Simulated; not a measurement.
An input for the program (Cu2S):

input.yaml

```yaml
crystal:
  lattice:
    - [0.0, 2.776478, 2.776478]
    - [2.776478, 0.0, 2.776478]
    - [2.776478, 2.776478, 0.0]
  atoms:
    - { symbol: Cu, position: [0.278948, 0.234352, 0.205033] }
    - { symbol: Cu, position: [0.731343, 0.765087, 0.779024] }
    - { symbol: S, position: [0.03539, -0.006628, -0.011511] }
hamiltonian:
  xc: pbesol
  pseudopotentials: { kind: paw, source: jth }
  dispersion: d3bjatm
  hubbard:
    sites: [{ species: Cu, l: d, u_eff: 3.5 }]
    projectors: ortho-atomic
    double_counting: amf
kpoints:
  mp_grid: { grid: [8, 8, 8] }
  band_path:
    path:
      - [[0.0, 0.0, 0.0], [0.5, 0.0, 0.5], [0.5, 0.25, 0.75], [0.375, 0.375, 0.75], [0.0, 0.0, 0.0], [0.5, 0.5, 0.5], [0.625, 0.25, 0.625], [0.5, 0.25, 0.75], [0.5, 0.5, 0.5], [0.375, 0.375, 0.75]]
      - [[0.625, 0.25, 0.625], [0.5, 0.0, 0.5]]
    npoints: 14
scf:
  occupations: { method: tetrahedron_uncorrected }
  n_extra_bands: 7
output:
  forces: true
  stress: true
  fatbands: true
```

Potentials or basis: JTH PAW.

Command:

```sh
$ dft run input.yaml --threads 2 --pin off --max-ram 5120MiB --backend cpu --events-out ev --progress --plain --runs-dir out
```

Task: What does the program do with it?

Result: The run stopped without a result. It printed:

Output:

```text
Error: inconsistent input (hamiltonian.pseudopotentials.source, hamiltonian.xc, hamiltonian.pseudopotentials.xc_functional): this build's library has no table of `source: jth` for `kind: paw` and the PBEsol files: it has one for `kind: paw` and the PBE files, or for `kind: paw` and the LDA files. Leave `source` out
```

Time and hardware: the run behind this (3 atoms in its input) lasted 0.02 s of wall time on 2 threads of Intel Xeon Platinum 8488C (Sapphire Rapids). The host was shared with other jobs. The program was a development build.
